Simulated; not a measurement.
The system is ScF3.

```
Sc F
1.0
     4.01245    0.00000    0.00000
     0.00000    4.01245    0.00000
     0.00000    0.00000    4.01245
Sc F
1 3
Direct
  0.00000 0.00000 0.00000
  0.00000 0.00000 0.50000
  0.00000 0.50000 0.00000
  0.50000 0.00000 0.00000
```

Base run:

* Program: an electronic-structure code
* Functional: r2SCAN
* Potentials or basis: built-in PAW
* Cutoff: 500 eV (not typed: the program's choice for these potentials)
* k mesh: 7 × 7 × 7
* Occupations: fermi-dirac, width 0.05 eV
* Spin: no spin polarisation
* Hubbard terms: Sc d U = 8 eV

Its results: band gap on the k mesh 8.33 eV, indirect (least direct gap 8.87 eV); pressure 8.0 GPa.

The run is repeated on the same cell with these changes: hubbard terms from Sc d U = 8 eV to Sc d U = 3 eV. What comes out?

Band gap on the k mesh 7.85 eV, indirect (least direct gap 8.37 eV); pressure 3.7 GPa.

Caveats: odd divisions of the mesh miss points on the zone boundary, where band edges often lie, so the gap on the mesh can be too wide; the PAW data sets come from PBE, with cores solved anew for the run's functional, which leaves a small shift of forces and pressure; the density of states is complete only up to the lowest level of the last band computed.

A k mesh can miss the band edges.

Time and hardware: of two timed runs behind this (inputs of 4 atoms), the shorter took 6.2 s of wall time and the longer 6.5 s, on 2 threads of Arm Neoverse V1. Launch command: `dft run input.yaml --threads 2 --pin off --max-ram 5632MiB --backend cpu --events-out ev --progress --plain --runs-dir out`. The hosts were shared, and the program was a development build.
